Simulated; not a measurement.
## InGaP2: the effect of functional

Crystal: InGaP2.

```
In Ga P
1.0
     2.05405    1.18591    6.72165
    -2.05405    1.18591    6.72165
     0.00000   -2.37181    6.72165
In Ga P
1 1 2
Direct
  0.49975 0.49975 0.49975
  0.99978 0.99978 0.99978
  0.37004 0.37004 0.37004
  0.88043 0.88043 0.88043
```

The cell comes from a database or a generator and needn't be the stable form of this composition.

The cell isn't the ideal one: volume scaled by 1.04.

Alike in all runs:

| Item | Value |
| --- | --- |
| Program | unnamed code |
| Task | single point |
| Potentials or basis | all-electron LAPW, scalar-relativistic |
| Basis error allowed | 0.002 eV/atom |
| k mesh | 8 × 8 × 8 |
| Occupations | fermi-dirac, width 0.05 eV |
| Spin | no spin polarisation |

```csv
functional,cutoff,gap on the mesh (eV),pressure (GPa),largest force (eV/Å)
LDA,241 eV (chosen from the basis error),0.16,-6.4,0.10
PBEsol,241 eV (chosen from the basis error),?,?,?
r2SCAN,240 eV (chosen from the basis error),0.72,-4.3,0.10
```

Q: What does the run with functional PBEsol give?

A: gap on the mesh 0.27 eV; pressure -4.8 GPa; largest force 0.08 eV/Å.

Caveats: spin-orbit coupling is left out, which moves the levels of the heavy elements.

A k mesh can miss the band edges.

Runs at the PBE level aren't shown here.

Wall-clock times with 4 atoms in the input: LDA single point, 53 s; r2SCAN single point, 55 s; PBEsol single point, 56 s. They ran on 2 threads of Intel Xeon at 2.7 GHz. Launch command: `dft run input.yaml --threads 2 --pin off --max-ram 6144MiB --backend cpu --events-out ev --progress --plain --runs-dir out`. This isn't a like-for-like benchmark. The hosts were shared, so the times are rough. The program was a development build.
